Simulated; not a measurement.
A sound run on ZrOs (Pm-3m), no spin polarisation (DFT, r2SCAN, PAW with the program's default frozen-core files, scalar-relativistic):

```yaml
crystal:
  lattice:
    - [3.263, 0.0, 0.0]
    - [0.0, 3.263, 0.0]
    - [0.0, 0.0, 3.263]
  atoms:
    - { symbol: Zr, position: [0.5, 0.5, 0.5] }
    - { symbol: Os, position: [0.0, 0.0, 0.0] }
kpoints:
  mp_grid: { grid: [10, 10, 10] }
scf:
  occupations: { method: fermi_dirac, width: 0.05 }
  lower_state_search: "off"
hamiltonian:
  xc: r2scan
  pseudopotentials: { kind: paw }
output:
  forces: true
  stress: true
  eigenvalues: true
  populations: true
  dos: { projected: true, de: 0.1, e_range: [-8, 5] }
```

It converged in 8 iterations. The run has no spin polarisation. Pressure 1.66 GPa.

The input is then changed, output keys apart:

```diff
-  xc: r2scan
-  pseudopotentials: { kind: paw }
+  xc: pbesol
+  pseudopotentials: { kind: paw, source: dft }
```

Q: What does the program do with it?

A: The calculation finished and met its thresholds. Free energy -15459.8690 eV against -15593.9252 eV (not comparable, since the functional, the files or the filling changed), cell moment 0.00 μB, pressure -3.39 GPa.
```
Warning: <dir> the record states the generating functional pbe (its physics header spells it `PBE`), which answers neither for hamiltonian.xc's functional nor for the pbesol family's, and the run keeps its frozen core as the file was made (hamiltonian.pseudopotentials.frozen_core says where one is remade) — results may be inconsistent (PPs are generated against a specific XC)
Engine: dft
Pseudopotentials: kind: paw
Pseudopotential: Zr, paw, valence charge 12, recommended cutoff 420 eV (normal), Zr.paw
Pseudopotential: Os, paw, valence charge 16, recommended cutoff 480 eV (normal), Os.paw
Functional definition: PBEsol
  exchange = pbesol_x
  correlation = pbesol_c
Crystal: 2 atoms, lattice volume = 34.742 Å³
Basis set: ecut = 480 eV, 799 PW (Γ), exchange–correlation on 48×48×48 points (8 copies of the dense FFT grid, shifted against one another)
Bands: 18, of which v1, the nominal top of the filled ones, is band 14 counted from 1 (13 counted from 0)
Symmetry: 48 space group operations
Space group: Pm-3m (ITA 221), of the structure as read, at distance tolerance 3.3e-5 Å
k-points: 56 of 1000
Non-local potential: Zr, projectors of the file, l = 0: 3, l = 1: 3, l = 2: 3, l = 3: 2
Non-local potential: Os, projectors of the file, l = 0: 3, l = 1: 3, l = 2: 2
PAW form: soft (Blöchl's): semilocal exchange-correlation on the pseudo side does not see the compensation charge
PAW frozen core: Zr, regenerated for the run's functional, and the local potential with it (the file was generated under x = pbe(κ = 0.804, μ = 0.2195149727645171), c = pbe(β = 0.06672455060314922))
PAW one-centre angular grid: Zr, 590 points (default); XC on 64 Gauss nodes
PAW one-centre angular grid: Os, 590 points (default); XC on 64 Gauss nodes
[...]
--- Forces (eV/Å), atoms counted from 1 ---
  atom   1  Zr     0.00000000     0.00000000     0.00000000
  atom   2  Os     0.00000000     0.00000000    -0.00000000
  max |Σ_I F_I| component: 3.30e-29 eV/Å
--- Stress (GPa, compression-positive) ---
       -3.386843       0.000000       0.000000
        0.000000      -3.386843       0.000000
        0.000000       0.000000      -3.386843
  P = ⅓ Tr σ = -3.3868 GPa (-33.868 kbar)
--- Band table (eV; the first three rows and the last of 56) ---
  k-point 0: bands = ["-66.0609", "-28.7086", "-25.3954", "-25.3954", "-25.3954", "-6.5960", "-6.5960", "-6.5960", "11.9104", "14.7011", "14.7011", "18.3188", "18.3188", "18.3188", "22.0468", "22.0468", "25.1313", "25.1313"]
  k-point 1: bands = ["-66.0606", "-28.7070", "-25.3998", "-25.3945", "-25.3945", "-6.6492", "-6.5947", "-6.5947", "12.1302", "14.8028", "14.8754", "18.2928", "18.2928", "18.3865", "21.7618", "22.1418", "24.2909", "24.2909"]
  k-point 2: bands = ["-66.0601", "-28.7028", "-25.4113", "-25.3923", "-25.3923", "-6.7860", "-6.5911", "-6.5911", "12.7555", "15.1003", "15.3407", "18.2393", "18.2393", "18.5771", "21.0226", "22.3254", "22.9934", "22.9934"]
  k-point 55: bands = ["-66.0541", "-28.5872", "-25.4596", "-25.4596", "-25.4596", "-7.0034", "-7.0034", "-7.0034", "17.0213", "17.0213", "17.0213", "17.7640", "17.7640", "17.7640", "20.4947", "20.4947", "23.7823", "25.1908"]
--- Löwdin populations: 2 sites ---
  site symbol       q [e]
     0     Zr     11.8817
     1     Os     15.9005
  spilling = 0.007779 (of n_electrons = 28.000000)
```

Time and hardware: of two timed runs behind this (inputs of 2 atoms), the shorter took 3 s of wall time and the longer 7 s, on one thread of Arm Neoverse V1. Launch command: `dft run input.yaml --threads 1 --pin off --max-ram 3072MiB --backend cpu --events-out ev --progress --plain --runs-dir out`. The hosts were shared, so the times are rough. The program was a development build.
